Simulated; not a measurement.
**ZnCu (Pm-3m): PBEsol against r²SCAN**

```
Zn Cu
1.0
     2.90790    0.00000    0.00000
     0.00000    2.90790    0.00000
     0.00000    0.00000    2.90790
Zn Cu
1 1
Direct
  0.50000 0.50000 0.50000
  0.00000 0.00000 0.00000
```

This cell (12.29 Å³ an atom) was relaxed by PAW under PBEsol, and each functional gets its own cell relaxed so. Quantity: elastic moduli (Hill averages, relaxed ions; θ_D from sound speeds over directions).

Runs: (1) PBEsol, all-electron LAPW, scalar-relativistic; k mesh 14×14×14, strains of ±0.003, Fermi-Dirac smearing of 0.050 eV, basis error target 1 meV/atom. (2) r²SCAN, all-electron LAPW, scalar-relativistic; k mesh 14×14×14, strains of ±0.003, Fermi-Dirac smearing of 0.050 eV, basis error target 1 meV/atom.

Under PBEsol: B = 138 GPa, G = 68.1 GPa, C11 = 183 GPa, C44 = 108 GPa, ν = 0.288, θ_D = 393 K.

**Question.** Which way does r²SCAN move the volume, and by how much?

**Answer.** a = 2.919 Å, 12.43 Å³ an atom: 1.1 % larger.

**Question.** What does r²SCAN give for these quantities?

**Answer.** 

| quantity | PBEsol | r²SCAN | change |
| --- | --- | --- | --- |
| B | 138 GPa | 134 GPa | -3 % |
| G | 68.1 GPa | 69.3 GPa | +2 % |
| C11 | 183 GPa | 182 GPa | under 1 % |
| C44 | 108 GPa | 108 GPa | under 1 % |
| ν | 0.288 | 0.279 | -3 % |
| θ_D | 393 K | 398 K | +1 % |

Caveats: responses of metals move with mesh and smearing.

Wall-clock times with 2 atoms in the input: PBEsol elastic-constant run, 11 min on one thread of Arm Neoverse V1; r2SCAN elastic-constant run, 18 min on one thread of Arm Neoverse N1. Launch command of the longer: `dft run input.yaml --threads 1 --pin off --max-ram 2560MiB --backend cpu --events-out ev --progress --plain --runs-dir out`. This isn't a like-for-like benchmark. The hosts were shared, so the times are rough. The program was a development build.
